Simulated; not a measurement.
Density of states of NbH$_{2}$ (Fm-3m, a = 4.560 Å, b = 4.560 Å, c = 4.560 Å, α = 90.00°, β = 90.00°, γ = 90.00°), in states per eV and primitive cell, averaged over bins of 0.5 eV. Theory: DFT PBE, scalar-relativistic, plane waves, PAW.

Plane waves to 420 eV, a k mesh through Γ of 16×16×16 on the computed 3-atom cell and Gaussian smearing (0.10 eV); no spin polarisation.

The cell is relaxed at this level. The states (both spins) are summed by tetrahedra on a 24×24×24 mesh at the self-consistent density. Energies are bin centres; the table starts no lower than −8 eV and ends at 6 eV, or lower where the solved bands end.

It is a metal at this level.

| E − E_F (eV) | total | Nb 4d | H 1s | Nb 5s | Nb 4p |
| --- | --- | --- | --- | --- | --- |
| -7.80 | 0.72 | 0.25 | 0.32 | 0.10 | 0.02 |
| -7.30 | 1.43 | 0.70 | 0.61 | 0.08 | 0.03 |
| -6.80 | 0.70 | 0.33 | 0.31 | 0.02 | 0.02 |
| -6.30 | 1.35 | 0.56 | 0.70 | 0.03 | 0.05 |
| -5.80 | 1.52 | 0.55 | 0.88 | 0.03 | 0.06 |
| -5.30 | 0.68 | 0.21 | 0.43 | 0.02 | 0.02 |
| -4.80 | 0.13 | 0.07 | 0.06 | 0.00 | 0.00 |
| -4.30 | 0.10 | 0.07 | 0.03 | 0.00 | 0.00 |
| -3.80 | 0.25 | 0.21 | 0.03 | 0.01 | 0.00 |
| -3.30 | 0.54 | 0.50 | 0.03 | 0.01 | 0.00 |
| -2.80 | 0.75 | 0.70 | 0.02 | 0.01 | 0.01 |
| -2.30 | 0.72 | 0.68 | 0.01 | 0.01 | 0.00 |
| -1.80 | 0.67 | 0.64 | 0.01 | 0.01 | 0.00 |
| -1.30 | 0.86 | 0.83 | 0.00 | 0.01 | 0.00 |
| -0.80 | 1.27 | 1.25 | 0.00 | 0.00 | 0.00 |
| -0.30 | 0.87 | 0.86 | 0.00 | 0.00 | 0.00 |
| 0.20 | 1.32 | 1.26 | 0.02 | 0.02 | 0.00 |
| 0.70 | 1.24 | 1.17 | 0.03 | 0.02 | 0.00 |
| 1.20 | 1.07 | 1.01 | 0.03 | 0.01 | 0.00 |
| 1.70 | 1.25 | 1.18 | 0.04 | 0.00 | 0.00 |
| 2.20 | 1.74 | 1.65 | 0.05 | 0.01 | 0.00 |
| 2.70 | 1.53 | 1.43 | 0.07 | 0.01 | 0.00 |
| 3.20 | 0.90 | 0.69 | 0.14 | 0.03 | 0.00 |
| 3.70 | 0.86 | 0.51 | 0.20 | 0.09 | 0.00 |
| 4.20 | 0.50 | 0.23 | 0.15 | 0.06 | 0.00 |
| 4.70 | 0.23 | 0.09 | 0.09 | 0.02 | 0.00 |
| 5.20 | 0.72 | 0.23 | 0.19 | 0.16 | 0.00 |
| 5.70 | 1.10 | 0.32 | 0.25 | 0.35 | 0.00 |

The columns after the total are the main Löwdin projections on the occupied valence shells of the potentials; 1 other is left out. The rest of the total lies in those, in shells that are empty in the free atom, which aren't projected, and between the atoms.

Cost: 1 run of about 0.42 core-minutes, on AMD EPYC 7R43 (Zen 3) (shared hosts).